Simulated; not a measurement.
# TiNi (P4/nmm): notebook, part 2 of 2

The steps go on from the part before.

## (10) Phonons, PBEsol, collinear spin, ferromagnetic start

Input file input.yaml:

```yaml
crystal:
  lattice:
    - [3.821946, 0.0, 0.0]
    - [0.0, 3.821946, 0.0]
    - [0.0, 0.0, 3.63625]
  atoms:
    - { symbol: Ni, position: [0.0, 0.0, 0.0], spin: 1.0 }
    - { symbol: Ni, position: [0.5, 0.5, 0.0], spin: 1.0 }
    - { symbol: Ti, position: [0.5, 0.0, 0.519199], spin: 1.0 }
    - { symbol: Ti, position: [0.0, 0.5, 0.480801], spin: 1.0 }
hamiltonian:
  xc: pbesol
  pseudopotentials: { kind: paw }
magnetization:
  spin_polarized: true
kpoints:
  mp_grid: { grid: [6, 6, 6] }
scf:
  occupations: { method: fermi_dirac, width: 0.05 }
phonons:
  method: dfpt
```

Potentials or basis: built-in PAW.

On the command line:

```
dft run input.yaml --threads 2 --pin off --max-ram 5632MiB --backend cpu --events-out ev --progress --plain --runs-dir out
```

The program printed:

```text
Warning: RAYON_NUM_THREADS=2 ignored (pool sized by the plan → 2); use --threads N
zone centre: on kpoints.mp_grid the ground state, and the responses unless they are solved on pairs of k-points, stand on 64 of the mesh's 216 k-points, reduced under 4 symmetry operations, with k and −k counted as one. Each operation leaves every solved displacement unchanged or reverses it
Engine: dft, x86_64-unknown-linux-gnu
Pseudopotentials: kind: paw
Pseudopotential: Ni, paw, valence charge 18, recommended cutoff 420 eV (normal), Ni.paw
Pseudopotential: Ti, paw, valence charge 12, recommended cutoff 420 eV (normal), Ti.paw
Functional definition: PBEsol
  exchange = pbesol_x
  correlation = pbesol_c
Crystal: 4 atoms, lattice volume = 53.116 Å³
Basis set: ecut = 420 eV, 1029 PW (Γ), exchange–correlation on 60×60×50 points (8 copies of the dense FFT grid, shifted against one another)
Bands: 39, of which v1, the nominal top of the filled ones, is band 30 counted from 1 (29 counted from 0)
Symmetry: 16 space group operations
Space group: P4/nmm (ITA 129), of the structure as read, at distance tolerance 3.8e-5 Å
Magnetic group: BNS 129.411 (UNI 1071), of the structure as read, at distance tolerance 3.8e-5 Å
k-points: 40 of 216
Non-local potential: Ni, projectors of the file, l = 0: 3, l = 1: 2, l = 2: 3, l = 3: 1
Non-local potential: Ti, projectors of the file, l = 0: 3, l = 1: 2, l = 2: 3, l = 3: 1
PAW form: soft (Blöchl's): semilocal exchange-correlation on the pseudo side does not see the compensation charge
PAW frozen core: Ni, regenerated for the run's functional, and the local potential with it (the file was generated under x = pbe(κ = 0.804, μ = 0.2195149727645171), c = pbe(β = 0.06672455060314922))
PAW frozen core: Ti, regenerated for the run's functional, and the local potential with it (the file was generated under x = pbe(κ = 0.804, μ = 0.2195149727645171), c = pbe(β = 0.06672455060314922))
PAW one-centre angular grid: Ni, 590 points (default); XC on 64 Gauss nodes
PAW one-centre angular grid: Ti, 590 points (default); XC on 64 Gauss nodes
Initial density: superposition of atomic densities (chi_scale 0.1, normalization cell)
Starting moments: Σ|m| = 4 μB on 4 of 4 sites
Initial wavefunctions: pseudopotential atomic-orbital guess
Functional: x = pbesol(κ = 0.804, μ = 0.12345679012345678), c = pbesol(β = 0.046)
SCF 1 converged in 15 iterations: F = -16559.091681 eV  dr2 = 1.55e-9
Bands: 36, of which v1, the nominal top of the filled ones, is band 30 counted from 1 (29 counted from 0)
k-points: 64 of 216 (irreducible under 4 space group operations, time reversal used)
Initial density: read from a saved state, or passed on in memory by an earlier SCF of this step, an earlier step, the calling program or the single point that the run made first
Stability of the state it starts from, as read at its close in the collinear treatment: not read negative (Ritz values of 1 − χ₀K, real part plus size of imaginary part, from 0.21 to 0.21, by its mixing steps under the symmetry group of the SCF that read it); its run was given moments
iter 1 solved again at ethr=2.55e-8 eV; its pass at ethr=3.10e-3 eV (dr2=1.53e-5 eV) is discarded
SCF iter   1: F=—  HF=-16559.091680 eV  |F-HF|=—  |Δ(HF+E_count)|=         —  Δρ=8.42e-7 (↑8.42e-7 ↓8.42e-7)  dr2=1.34e-9  dr2_m=0.00e0  M=0.000 μB ∫|m|=0.000 μB  β_m=0.30  ethr=2.55e-8  ⟨swp⟩=3.1  Hψ=13801  notcnv=0
eigensolver tolerance schedule: the retry pair's looser diagonalisation over-reported the residual by 11415.47 of it (diagonalisation noise at 0.10 of the residual, at the tolerance the schedule requests for it); recorded, not acted on — ethr = c·dr2/N_el stays at c = 1.0e-1
preconditioner: auto → Kerker (q_TF=auto, 2.784 Å⁻¹)  [metal: Δε(μ)=0.041 eV  Ē_g=3.748 eV  σ=0.050 eV  W_gap=0.20  n_scr=18 (ndim 8)  ℏωp=27.0 eV  f_vac=0.000  D(μ)=6.46/eV (n_scr^D=84)]
spin=Collinear: Kerker preconditioning applied to the charge; magnetization (m = ρ↑ − ρ↓) channel mixes plain (no charge-response kernel on spin).
SCF iter   2: F=—  HF=-16559.091681 eV  |F-HF|=—  |Δ(HF+E_count)|=   1.23e-6  Δρ=9.36e-7 (↑9.36e-7 ↓9.36e-7)  dr2=1.50e-9  dr2_m=0.00e0  M=0.000 μB ∫|m|=0.000 μB  β_m=0.30  ethr=2.23e-12  ⟨swp⟩=3.1  Hψ=4746  notcnv=0
SCF iter   3: F=—  HF=-16559.091681 eV  |F-HF|=—  |Δ(HF+E_count)|=  9.09e-11  Δρ=1.27e-7 (↑1.27e-7 ↓1.27e-7)  dr2=2.65e-11  dr2_m=0.00e0  M=0.000 μB ∫|m|=0.000 μB  β_m=0.44  ethr=2.23e-12  ⟨swp⟩=1.9  Hψ=2512  notcnv=0
SCF iter   4: F=—  HF=-16559.091681 eV  |F-HF|=—  |Δ(HF+E_count)|=  3.64e-12  Δρ=1.36e-7 (↑1.36e-7 ↓1.36e-7)  dr2=3.20e-11  dr2_m=0.00e0  M=0.000 μB ∫|m|=0.000 μB  β_m=0.44  ethr=1.00e-12  ⟨swp⟩=4.7  Hψ=8706  notcnv=0
SCF iter   5: F=-16559.091681 eV  HF=-16559.091681 eV  |F-HF|=0.00e0  |Δ(HF+E_count)|=    0.00e0  Δρ=2.21e-8 (↑2.21e-8 ↓2.21e-8)  dr2=9.83e-13  dr2_m=0.00e0  M=0.000 μB ∫|m|=0.000 μB  ethr=1.00e-12  ⟨swp⟩=3.1  Hψ=8742  notcnv=0
SCF 2 converged in 5 iterations: F = -16559.091681 eV  dr2 = 9.83e-13
DFPT response loops at Γ: preconditioner auto → Kerker (q_TF=auto, 2.784 Å⁻¹) (partly filled bands, converged f_vac=0.000); β = 1.00, the filter's whole step (`scf.mixing.beta` (0.30) is not read by the response loops under this deck's `scf.mixing.preconditioner`; to damp them name `kerker` or `kerker_dos`, under which they read `scf.mixing.beta`, and type it under 1.00, their step now; both keys bind the ground state too); Broyden in place of MSR1
SCF converged after 5 iterations
Magnetization: 0.0000 μB (30.0000 up, 30.0000 down)
Absolute magnetization: 0.0000 μB (∫|ρ↑−ρ↓|)
Spin contamination: 0.0000 ħ² per cell (⟨S²⟩ above its minimum at these occupations)
Per-site moments (μB) at R_I (Å): [(0.0, 1.068400074672965), (0.0, 1.068400074672965), (0.0, 1.068400074672965), (0.0, 1.068400074672965)]
Free energy (F): -16559.091681 eV
Harris-Foulkes:  -16559.091681 eV  (|F-HF|=0.00e0)
Internal energy: -16559.039979 eV  (E = F + TS)
E sigma→0 (E₀):  -16559.065830 eV
Entropy (-TS):   -0.051702 eV (-12.925 meV/atom)
Fermi energy:    16.207097 eV
--- Per-component energies (eV) ---
  E_band       = -890.071097
  E_kinetic    = 1114.122421
  E_local      = -9161.744563  (includes V_loc(G=0)·N_el)
  E_nonlocal   = 1286.591667
  E_hartree    = 3859.712333
  E_xc         = -364.396365
  E_vxc        = -464.382421  (∫ρ·V_xc dr)
  E_paw        = -5232.447325  (= ΣΔE_a)
  E_vpaw       = -1384.083974  (= ΣTr[D̂ρ^β])
  E_aug_tail   = 0.001186  (compensation charges beyond the density's cutoff)
  E_ewald      = -8061.552681
  E_core_change = 0.673346  (= ΣΔE_core)
  E_smearing   = -0.051702  (= −TS)
  E_closure    = 0.000000  (closes the sum)
  Σ components = -16559.091681   (vs F -16559.091681, Δ=0.00e0)
--- Band table (eV; the first three rows and the last of 128) ---
  k-point 0 ↑: bands = ["-86.8875", "-86.8804", "-47.4802", "-47.4716", "-47.4096", "-47.4096", "-47.3674", "-47.3674", "-40.3528", "-40.1646", "-16.9374", "-16.9374", "-16.7123", "-16.5557", "-16.3438", "-16.3438", "8.5201", "11.9622", "12.2508", "12.4026", "12.7931", "12.8719", "12.8719", "14.3715", "14.3715", "15.0701", "15.5406", "15.8310", "16.3152", "16.8158", "18.3530", "18.3530", "18.4960", "18.5307", "18.5307", "19.1831"]
  k-point 1 ↑: bands = ["-86.8875", "-86.8804", "-47.4808", "-47.4718", "-47.4096", "-47.4096", "-47.3674", "-47.3674", "-40.3514", "-40.1641", "-16.9373", "-16.9373", "-16.7267", "-16.5653", "-16.3437", "-16.3437", "8.8847", "12.2221", "12.3248", "12.5783", "12.9034", "12.9913", "12.9913", "14.4251", "14.4251", "15.0821", "15.5410", "15.6760", "16.0703", "16.3538", "16.7555", "16.7555", "18.4463", "18.9212", "18.9212", "19.2340"]
  k-point 2 ↑: bands = ["-86.8875", "-86.8804", "-47.4819", "-47.4723", "-47.4095", "-47.4095", "-47.3673", "-47.3673", "-40.3487", "-40.1629", "-16.9371", "-16.9371", "-16.7552", "-16.5845", "-16.3435", "-16.3435", "9.8898", "12.3148", "12.9273", "12.9482", "13.1686", "13.3340", "13.3340", "14.5425", "14.5425", "15.1028", "15.1121", "15.3223", "15.3757", "15.4437", "15.4437", "15.5419", "18.0532", "18.4568", "18.4568", "18.8999"]
  k-point 63 ↓: bands = ["-86.8839", "-86.8839", "-47.4769", "-47.4769", "-47.4141", "-47.4141", "-47.3636", "-47.3636", "-40.2542", "-40.2542", "-17.0345", "-17.0345", "-16.6709", "-16.6709", "-16.2794", "-16.2794", "11.8190", "11.8190", "12.5217", "12.5217", "14.2318", "14.2318", "14.2626", "14.2626", "14.3375", "14.3375", "16.0252", "16.0252", "16.0878", "16.0878", "16.3986", "16.3986", "16.8072", "16.8072", "18.5317", "18.5317"]
--- Phonons (Γ-DFPT): 4 representative perturbations + reference, on 64 of 216 k-points (Σ response iterations 28) ---
  k mesh reduced under 4 symmetry operations, with k and −k counted as one. Each operation leaves every solved displacement unchanged or reverses it
  ASR residual: 6.996e-4 → 0.000e0 eV/Å²; symmetrization residual: 9.276e-6 eV/Å²
  ASR residual per site (eV/Å²): 7.00e-4 7.00e-4 5.79e-4 5.79e-4
  Γ frequencies (cm⁻¹): 0.00 0.00 0.00 85.31 106.19 176.76 176.76 185.36 185.36 223.17 288.93 288.93
  non-analytic LO–TO correction: not included (Born effective charges unavailable; polar crystals: no LO–TO splitting at Γ)
```

Wall time 1.8 min (2 threads of Intel Xeon Platinum 8259CL at 2.50GHz (Skylake/Cascade Lake), shared host); peak memory 1.1 GiB.

What came out:

| Quantity | Value |
| --- | --- |
| Free energy | -16559.0917 eV |
| Band gap on the k mesh | none (metal or under the smearing width) |
| Net moment | 0.00 μB per cell |
| Absolute moment | 0.00 μB per cell |
| Highest phonon frequency at Γ | 289 cm⁻¹ |

Levels at points of the mesh, in eV from the Fermi level:
Spin up:
| k point | band 27 | band 28 | band 29 | band 30 | band 31 | band 32 | band 33 | band 34 |
| --- | --- | --- | --- | --- | --- | --- | --- | --- |
| (0.00, 0.00, 0.00) | -0.67 | -0.38 | 0.11 | 0.61 | 2.15 | 2.15 | 2.29 | 2.32 |
| (0.00, 0.00, -0.50) | -1.50 | -1.40 | -1.40 | -1.10 | -1.08 | -0.66 | 1.63 | 2.03 |
| (0.00, -0.50, 0.00) | -1.68 | -1.68 | 0.57 | 0.57 | 0.85 | 0.85 | 1.20 | 1.20 |
| (0.00, -0.50, -0.50) | -1.71 | -1.71 | -1.46 | -1.46 | 0.78 | 0.78 | 1.35 | 1.35 |
| (-0.50, 0.00, 0.00) | -1.68 | -1.68 | 0.57 | 0.57 | 0.85 | 0.85 | 1.20 | 1.20 |
| (-0.50, 0.00, -0.50) | -1.71 | -1.71 | -1.46 | -1.46 | 0.78 | 0.78 | 1.35 | 1.35 |
| (-0.50, -0.50, 0.00) | -1.47 | -1.47 | -0.86 | -0.86 | -0.38 | -0.38 | 0.51 | 0.51 |
| (-0.50, -0.50, -0.50) | -0.18 | -0.18 | -0.12 | -0.12 | 0.19 | 0.19 | 0.60 | 0.60 |
Spin down:
| k point | band 26 | band 27 | band 28 | band 29 | band 30 | band 31 | band 32 | band 33 | band 34 | band 35 |
| --- | --- | --- | --- | --- | --- | --- | --- | --- | --- | --- |
| (0.00, 0.00, 0.00) | -1.14 | -0.67 | -0.38 | 0.11 | 0.61 | 2.15 | 2.15 | 2.29 | 2.32 | 2.32 |
| (0.00, 0.00, -0.50) | -1.62 | -1.50 | -1.40 | -1.40 | -1.10 | -1.08 | -0.66 | 1.63 | 2.03 | 2.03 |
| (0.00, -0.50, 0.00) | -2.25 | -1.68 | -1.68 | 0.57 | 0.57 | 0.85 | 0.85 | 1.20 | 1.20 | 1.72 |
| (0.00, -0.50, -0.50) | -2.22 | -1.71 | -1.71 | -1.46 | -1.46 | 0.78 | 0.78 | 1.35 | 1.35 | 1.87 |
| (-0.50, 0.00, 0.00) | -2.25 | -1.68 | -1.68 | 0.57 | 0.57 | 0.85 | 0.85 | 1.20 | 1.20 | 1.72 |
| (-0.50, 0.00, -0.50) | -2.22 | -1.71 | -1.71 | -1.46 | -1.46 | 0.78 | 0.78 | 1.35 | 1.35 | 1.87 |
| (-0.50, -0.50, 0.00) | -1.68 | -1.47 | -1.47 | -0.86 | -0.86 | -0.38 | -0.38 | 0.51 | 0.51 | 1.65 |
| (-0.50, -0.50, -0.50) | -1.87 | -0.18 | -0.18 | -0.12 | -0.12 | 0.19 | 0.19 | 0.60 | 0.60 | 2.32 |

Phonon frequencies in cm⁻¹ (negative: imaginary):
| q point | frequencies |
| --- | --- |
| (0.000, 0.000, 0.000) | 0 0 0 85 106 177 177 185 185 223 289 289 |

Caveat: the PAW data sets come from PBE, with cores solved anew for the run's functional, which leaves a small shift of forces and pressure.
